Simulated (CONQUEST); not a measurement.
ZnS (Wurtzite-4H): equation of state with PBE

ZnS (Wurtzite-4H):

```xyz
16
Lattice="3.8227 0.0000 0.0000 0.0000 6.6211 0.0000 0.0000 0.0000 12.5200" Properties=species:S:1:pos:R:3 pbc="T T T"
Zn    0.0000    2.2070    3.1300
Zn    1.9114    5.5176    3.1300
Zn    0.0000    4.4141    9.3900
Zn    1.9114    1.1035    9.3900
Zn    0.0000    0.0000    6.2600
Zn    1.9114    3.3106    6.2600
Zn    0.0000    0.0000    0.0000
Zn    1.9114    3.3106    0.0000
S     0.0000    2.2070    0.7825
S     1.9114    5.5176    0.7825
S     0.0000    4.4141    7.0425
S     1.9114    1.1035    7.0425
S     0.0000    0.0000    3.9125
S     1.9114    3.3106    3.9125
S     0.0000    0.0000   10.1725
S     1.9114    3.3106   10.1725
```

```json
{
  "Program": "CONQUEST 1.3",
  "Task": "equation of state",
  "Functional": "PBE",
  "Potentials or basis": "PseudoDojo NC PBE, DZ, grid of 36 × 64 × 120 points",
  "k mesh": "7 × 4 × 3",
  "Occupations": "fermi-dirac, width 0.05 eV",
  "Spin": "no spin polarisation",
  "Solver": "diagonalisation",
  "SCF tolerance": "1e-06"
}
```

| Property | Result |
| --- | --- |
| Equilibrium volume | 21.39 Å³/atom (rough: see the caveat) |
| Bulk modulus at fixed shape and positions | 71 GPa (rough) |

Energy against volume, from the lowest point:
| volume (Å³/atom) | energy (meV/atom) |
| --- | --- |
| 18.617 | 93.65 |
| 19.013 | 66.55 |
| 19.409 | 44.45 |
| 19.805 | 27.00 |
| 20.202 | 14.05 |
| 20.598 | 5.32 |
| 20.994 | 0.00 |

All runs of the series together: 19 min on 1 thread of AMD EPYC 7R43 64-Core Processor (Zen 3), with other jobs on the host.

Caveat: the minimum lies near or beyond the end of the volumes run; the atomic basis is small; the cell was scaled at fixed shape and fractional positions, which overstates the stiffness of a crystal with free parameters, most of all of layers and chains; the basis of atomic orbitals isn't converged, which shifts pressures, moduli and gaps.
